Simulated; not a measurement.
# Hf$_{3}$N$_{4}$: how the energy converges with the cutoff

Hf$_{3}$N$_{4}$, R-3m, a = 3.409 Å, c = 25.235 Å. The structure is a Materials Project entry; whether it is the stable form wasn't checked. The program: PBE, PAW, cutoff varied, Γ-centred 12×12×12 mesh on 7 atoms, Gaussian smearing 0.02 eV; no spin polarisation. Single points at one geometry, the cutoff alone changed; ΔE is the energy at zero smearing over the run at 850 eV (runs within 0.3 meV/atom of it are left out). The runs up to 380 eV lie under the cutoff recommended for these PAW datasets.

| cutoff (eV) | ΔE (meV/atom) |
| --- | --- |
| 150 | 19650.46 |
| 200 | 4274.13 |
| 250 | 990.85 |
| 300 | ? |
| 350 | 40.54 |
| 380 | 15.39 |
| 420 | 3.97 |
| 460 | 1.22 |
| 520 | 0.66 |
| 600 | 0.40 |

**Question.** Assume ΔE falls exponentially with the cutoff, fit y = ln ΔE against x, the cutoff in eV, to the other rows, and predict the missing value.

**Answer.** y = 9.886, 8.360, 6.899, 3.702, 2.734, 1.379, 0.199, -0.416, -0.916. Means x = 370.0, y = 3.5363; Σ(Δx)² = 178200, ΣΔxΔy = -4657; the slope is their ratio. y = 13.21 − 0.02613 x, a factor of ten per 88 eV. At 300 eV this gives ΔE = 215.08 meV/atom. The run gave 198.25, a ratio of 1.08. Between neighbouring rows the decay runs from a factor of ten per 68 eV to one per 368 eV, so one exponential is only a rough guide. The fast fall gives way to a slow tail.

Cost: 12 of the runs behind this (PBE single point; inputs of 7 atoms) needed 17 s to 2.3 min of wall time each (median 42 s), on 2 threads of Intel Xeon at 2.5 GHz (Skylake/Cascade Lake). Launch command: `dft run input.yaml --threads 2 --pin off --max-ram 5120MiB --backend cpu --events-out ev --progress --plain --runs-dir out`. The hosts were shared with other jobs. The program was a development build.
